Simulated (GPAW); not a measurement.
Crystal: SiC (Moissanite).

```
Si C
1.0
     3.07600    0.00000    0.00000
    -1.53800    2.66389    0.00000
     0.00000    0.00000    5.04800
Si C
2 2
Direct
  0.66667 0.33333 0.50000
  0.33333 0.66667 0.00000
  0.66667 0.33333 0.88500
  0.33333 0.66667 0.38500
```

```yaml
Program: GPAW 26.7.0
Task: relaxation of cell and atoms
Functional: BP86
Dispersion: D4
Potentials_or_basis: PAW data sets generated in the run's folder for this functional
Cutoff: 800 eV
Basis: pw
k_mesh: 7 × 7 × 4
Occupations: fermi-dirac, width 0.05 eV
Spin: no spin polarisation
```

At the start: pressure -1.2 GPa; volume 10.34 Å³/atom.

How do energy, volume and symmetry change on relaxing?

Over 7 steps the energy falls by 9.1 meV/atom and the volume is 10.27 Å³/atom (-0.7 %); space group P6_3mc (No. 186, to 0.05 Å).

The path:
| step | energy change (eV) | largest force (eV/Å) | pressure (GPa) | volume (Å³) |
| --- | --- | --- | --- | --- |
| 1 | 0.0000 | 0.7418 | -1.22 | 41.36 |
| 2 | -0.0254 | 0.4148 | -1.26 | 41.33 |
| 3 | -0.0358 | 0.0590 | -0.93 | 41.25 |
| 4 | -0.0362 | 0.0015 | -0.83 | 41.23 |
| 5 | -0.0364 | 0.0179 | -0.60 | 41.19 |
| 6 | -0.0365 | 0.0218 | -0.10 | 41.09 |
| 7 | -0.0365 | 0.0079 | 0.03 | 41.07 |

Final structure:
```xyz
4
Lattice="3.0689 0.0000 0.0000 -1.5344 2.6577 0.0000 0.0000 0.0000 5.0351" Properties=species:S:1:pos:R:3 pbc="T T T"
Si    1.5344    0.8859    2.5403
Si    0.0000    1.7718    0.0228
C     1.5344    0.8859    4.4333
C     0.0000    1.7718    1.9157
```

Caveat: the real-space grid changes only in steps as the cell moves.

The BP86+D4 cell relaxation behind this (4 atoms in its input) took 2.2 min on one thread of Arm Neoverse V2. The host was shared with other jobs.
